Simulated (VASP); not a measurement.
# GaN (P1) in VASP: a series of runs

One crystal, GaN, is run at these levels: LDA; tasks: atomic charges, electron localisation function.

All numbers are computed with VASP 6.6.1; they aren't measurements. Logs are shortened: lines on timing, memory, paths and dates and some standing lists are left out, and cuts for length are marked.

### 1 The cell of the first run

The typed cell holds 2 atoms: a = 3.025 Å, b = 3.257 Å, c = 3.307 Å, α = 51.39°, β = 57.00°, γ = 57.50°.

The cell comes from a database or a generator and needn't be the stable form of this composition.

### 2 Atomic charges, LDA

Input file INCAR:

```
PREC = Accurate ; ENCUT = 520
EDIFF = 1E-6 ; ISMEAR = 0
SIGMA = 0.02 ; LREAL = False
LASPH = True ; NELM = 80
ALGO = Normal ; ISIF = 2
LWAVE = False ; LCHARG = True
GGA = CA ; LORBIT = 10
LELF = True ; LVHAR = True
```

Input file KPOINTS:

```
Automatic mesh
0
Gamma
  11 11 11
```

Input file POSCAR:

```
GaN
1.0
    0.1762338800      2.1539029300      2.1171775100
    2.4553356000      0.1589258100      2.1344855800
    2.4741068700      2.1899822700      0.1401545300
Ga N
1 1
Direct
    0.9615268000      0.0024705200      0.0485925200
    0.7884732000      0.7475294800      0.7014074800
```

Potentials or basis: VASP PAW LDA potentials, release 64 (Ga_d, N).

The run is started by

```sh
$ cat potpaw_LDA.64/Ga_d/POTCAR potpaw_LDA.64/N/POTCAR > POTCAR
$ mpirun -np 1 vasp_std > vasp.out
```

OUTCAR:

```text
PREC = Accurate
   ENCUT = 520
   EDIFF = 1E-6
   ISMEAR = 0
   LREAL = False
   LASPH = True
   NELM = 80
   ISIF = 2
   GGA = CA
   LORBIT = 10

 ion  position               nearest neighbor table
   1  0.962  0.002  0.049-   2 1.62   2 1.81   2 2.02   2 2.14
   2  0.788  0.748  0.701-   1 1.62   1 1.81   1 2.02   1 2.14

  LATTYP: Found a triclinic cell.
 ALAT       =     2.8465591582
 B/A-ratio  =     1.8080536065
 C/A-ratio  =     1.9591539001
 COS(alpha) =     0.0043318562
 COS(beta)  =     0.5212124269
 COS(gamma) =     0.8184643956

  Lattice vectors:

 A1 = (  -0.0187712700,  -2.0310564600,   1.9943310500)
 A2 = (   2.4365643300,  -1.8721306500,   4.1288166300)
 A3 = (  -4.7719798600,  -2.2260616100,   1.8368684500)

Analysis of symmetry for initial positions (statically):
=====================================================================
 Subroutine PRICEL returns:
 Original cell was already a primitive cell.

 Routine SETGRP: Setting up the symmetry group for a
 triclinic supercell.

 Subroutine GETGRP returns: Found  1 space group operations
 (whereof  1 operations were pure point group operations)
 out of a pool of  2 trial point group operations.

The static configuration has the point symmetry C_1 .

Analysis of symmetry for dynamics (positions and initial velocities):
=====================================================================
 Subroutine PRICEL returns:
 Original cell was already a primitive cell.

 Routine SETGRP: Setting up the symmetry group for a
 triclinic supercell.

 Subroutine GETGRP returns: Found  1 space group operations
 (whereof  1 operations were pure point group operations)
 out of a pool of  2 trial point group operations.

The dynamic configuration has the point symmetry C_1 .

 Subroutine INISYM returns: Found  1 space group operations
 (whereof  1 operations are pure point group operations),
 and found     1 'primitive' translations

----------------------------------------------------------------------------------------

                                     Primitive cell

  volume of cell :      20.3654

  direct lattice vectors                    reciprocal lattice vectors
     0.176233880  2.153902930  2.117177510    -0.228436559  0.242411588  0.244725456
     2.455335600  0.158925810  2.134485580     0.212845959 -0.255993636  0.242716905
[... 101 lines left out ...]
   EFERMI_NEDOS =   21; number of points for ismear=-14 and -15
   IALGO  =     38    algorithm
   IMIX   =      4    mixing-type and parameters
     AMIX     =   0.40;   BMIX     =  1.00
     AMIX_MAG =   1.60;   BMIX_MAG =  1.00
  volume/ion in A,a.u.               =      10.18        68.72
  Fermi-wavevector in a.u.,A,eV,Ry     =   1.571090  2.968930 33.583583  2.468324
  Thomas-Fermi vector in A             =   2.672726
   LORBIT       =     10    0 simple, 1 ext, 2 COOP (PROOUT), +10 PAW based schemes
   GGA     = CA    functional components
   LHFCALC =     F    Hartree Fock is set to
   AEXX    =    0.0000 exact exchange contribution
   IVDW    =     0    specifies the selected vdW correction
   LEPSILON=     F    determine dielectric tensor
   LRPA    =     F    only Hartree local field effects (RPA)
 non-spin polarized calculation
 Gauss-broadening in eV      SIGMA  =   0.02
  energy-cutoff  :      520.00
  volume of cell :       20.37
 maximum number of plane-waves:       561
   NGX = 11   NGY = 13   NGZ = 13

 number of electron      18.0000001 magnetization

 Free energy of the ion-electron system (eV)
  ---------------------------------------------------
  ext. energy  EPLUGINS =         0.00000000
  ---------------------------------------------------
  free energy    TOTEN  =       -12.52386272 eV

  energy without entropy =      -12.52386272  energy(sigma->0) =      -12.52386272

 E-fermi :   6.8786     XC(G=0): -12.7423

 val. band max:        6.7173416156   @ k =   0.0000   0.0000   0.0000
 cond. band min:       8.4583708644   @ k =   0.0000   0.0000   0.0000
 fundamental gap:      1.7410292488
 Fermi energy:         6.8785667836

 k-point     1 :       0.0000    0.0000    0.0000
  band No.  band energies     occupation
      1     -10.8991      2.00000
      2      -7.6249      2.00000
      3      -7.5154      2.00000
      4      -7.3838      2.00000
      5      -7.1174      2.00000
      6      -7.0645      2.00000
      7       5.8305      2.00000
      8       6.4166      2.00000
      9       6.7173      2.00000
     10       8.4584      0.00000
     11      16.3020      0.00000
     12      18.1865      0.00000
     13      19.0823      0.00000
[... 354 lines left out ...]
  band No.  band energies     occupation
      1      -9.6267      2.00000
      2      -7.5025      2.00000
      3      -7.4152      2.00000
      4      -7.1490      2.00000
      5      -7.0291      2.00000
      6      -5.0480      2.00000
      7      -0.3075      2.00000
      8       3.7413      2.00000
      9       4.1553      2.00000
     10      10.4494      0.00000
     11      14.1745      0.00000
     12      17.6814      0.00000
     13      18.7283      0.00000

 [... further k-points ...]

------------------------ aborting loop because EDIFF is reached ----------------------------------------

  FORCE on cell =-STRESS in cart. coord.  units (eV):
  Direction    XX          YY          ZZ          XY          YZ          ZX
  --------------------------------------------------------------------------------------
  -------------------------------------------------------------------------------------
  Total        3.0773143      7.1838135      5.8404593      2.1411808     -6.3938888     -3.6909242
  in kB      242.0965520    565.1604969    459.4769727    168.4496376   -503.0160385   -290.3700919
  external PRESSURE =     422.2446739 kB  Pullay stress =       0.0000000 kB

 VOLUME and BASIS-vectors are now :
 -----------------------------------------------------------------------------
  energy-cutoff  :      520.00
  volume of cell :       20.37
      direct lattice vectors                 reciprocal lattice vectors
     0.176233880  2.153902930  2.117177510    -0.228436559  0.242411588  0.244725456
     2.455335600  0.158925810  2.134485580     0.212845959 -0.255993636  0.242716905
     2.474106870  2.189982270  0.140154530     0.209227017  0.236784094 -0.258307506

 POSITION                                       TOTAL-FORCE (eV/Angst)
 -----------------------------------------------------------------------------------
      0.29574      2.17784      2.04781        -6.052547     -3.902828      3.483462
      3.70975      3.35317      3.36323         6.052547      3.902828     -3.483462
 -----------------------------------------------------------------------------------
    total drift:                               -0.000384     -0.000083     -0.000140

  FREE ENERGIE OF THE ION-ELECTRON SYSTEM (eV)
  ---------------------------------------------------
  free  energy   TOTEN  =       -12.5238627159 eV

  energy  without entropy=      -12.5238627159  energy(sigma->0) =      -12.52386272

 total charge

# of ion       s       p       d       tot
------------------------------------------
    1        0.876   1.131  10.310  12.317
    2        1.224   2.615   0.000   3.840
--------------------------------------------------
tot          2.100   3.746  10.310  16.157
```

OSZICAR:

```text
N       E                     dE             d eps       ncg     rms          rms(c)
DAV:   1     0.887823165206E+02    0.88782E+02   -0.96939E+03 18626   0.263E+03
DAV:   2    -0.841400838076E+01   -0.97196E+02   -0.91203E+02 19220   0.369E+02
DAV:   3    -0.150847641442E+02   -0.66708E+01   -0.66332E+01 19701   0.878E+01
DAV:   4    -0.151757481159E+02   -0.90984E-01   -0.90927E-01 20330   0.106E+01
DAV:   5    -0.151770597310E+02   -0.13116E-02   -0.13116E-02 19903   0.120E+00    0.866E+00
DAV:   6    -0.125776233665E+02    0.25994E+01   -0.70809E+00 24618   0.626E+01    0.285E+00
DAV:   7    -0.125577887799E+02    0.19835E-01   -0.49748E-01 18111   0.812E+00    0.186E+00
DAV:   8    -0.125272934966E+02    0.30495E-01   -0.76668E-02 22240   0.477E+00    0.534E-01
DAV:   9    -0.125239490408E+02    0.33445E-02   -0.19528E-02 26055   0.377E+00    0.149E-01
DAV:  10    -0.125238692113E+02    0.79829E-04   -0.17525E-03 20416   0.669E-01    0.266E-02
DAV:  11    -0.125238623809E+02    0.68304E-05   -0.13257E-04 24003   0.178E-01    0.224E-02
DAV:  12    -0.125238627159E+02   -0.33498E-06   -0.65971E-06 19365   0.477E-02
   1 F= -.12523863E+02 E0= -.12523863E+02  d E =-.508316E-33
```

stdout:

```text
POSCAR found type information on POSCAR GaN
 POSCAR found :  2 types and       2 ions
 scaLAPACK will be used
 LDA part: xc-table for (Slater(with rela. corr.)+CA(PZ))
 , standard interpolation
 POSCAR, INCAR and KPOINTS ok, starting setup
 FFT: planning ... GRIDC
 FFT: planning ... GRID_SOFT
 FFT: planning ... GRID
 WAVECAR not read
 entering main loop
```

Wall time 2.2 min (1 thread of Intel Xeon Platinum 8259CL at 2.50GHz (Skylake/Cascade Lake), shared host); peak memory 0.3 GiB.

What came out:

```yaml
Free_energy: -12.5239 eV
Pressure: 42.2 GPa
Largest_force: 8.000 eV/Å
Band_gap_on_the_k_mesh: 1.74 eV, direct
Valence_electrons_inside_the_program's_atomic_spheres: Ga 12.32; N 3.84
```

Forces on the atoms (eV/Å):
```
Ga  -6.053 -3.903  3.483
N    6.053  3.903 -3.483
```

Caveat: so large a pressure means that the cell lies far from this level's equilibrium, or that cutoff or potentials fall short; an odd mesh through Γ misses points on the zone boundary, where band edges often lie; forces of over 1 eV/Å show positions far from the minimum, so gaps and moduli don't describe the material at rest.

### 3 Electron localisation function, LDA

Input file INCAR:

```
SYSTEM = GaN
  PREC = Accurate
  ENCUT = 520
  EDIFF = 1E-6
  ISMEAR = 0
  SIGMA = 0.02
  LREAL = .FALSE.
  LASPH = .TRUE.
  NELM = 80
  ALGO = Fast
  ISIF = 2
  LWAVE = .FALSE.
  LCHARG = .TRUE.
  GGA = CA
  LELF = .TRUE.
```

Input file KPOINTS:

```
regular mesh
0
G
  11 11 11
  0 0 0
```

POSCAR is that of step 2.

Potentials or basis: VASP PAW LDA potentials, release 64 (Ga_d, N).

The run is started by

```sh
$ cat potpaw_LDA.64/Ga_d/POTCAR potpaw_LDA.64/N/POTCAR > POTCAR
$ mpirun -np 1 vasp_std > vasp.out
```

It took 2.7 min on 1 thread of Intel Xeon Platinum 8259CL at 2.50GHz (Skylake/Cascade Lake), shared host; peak memory 0.29 GiB.

Results (log left out):

```
Free energy            : -12.5239 eV
Pressure               : 42.4 GPa
Largest force          : 8.000 eV/Å
Band gap on the k mesh : 1.74 eV, direct
```

Forces in eV/Å, atoms in the order of the input:
```
Ga  -6.053 -3.903  3.483
N    6.053  3.903 -3.483
```

Stress tensor (GPa, compression positive):
```
 24.40  16.84 -29.04
 16.84  56.72 -50.30
-29.04 -50.30  46.15
```

Levels at points of the mesh, in eV from the valence-band top:
```
           k point  band 5  band 6  band 7  band 8  band 9  band 10  band 11  band 12  band 13
(0.00, 0.00, 0.00)  -13.83  -13.78   -0.89   -0.30    0.00     1.74     9.58    11.47    12.36
```

Caveat: so large a pressure means that the cell lies far from this level's equilibrium, or that cutoff or potentials fall short; an odd mesh through Γ misses points on the zone boundary, where band edges often lie; forces of over 1 eV/Å show positions far from the minimum, so gaps and moduli don't describe the material at rest.
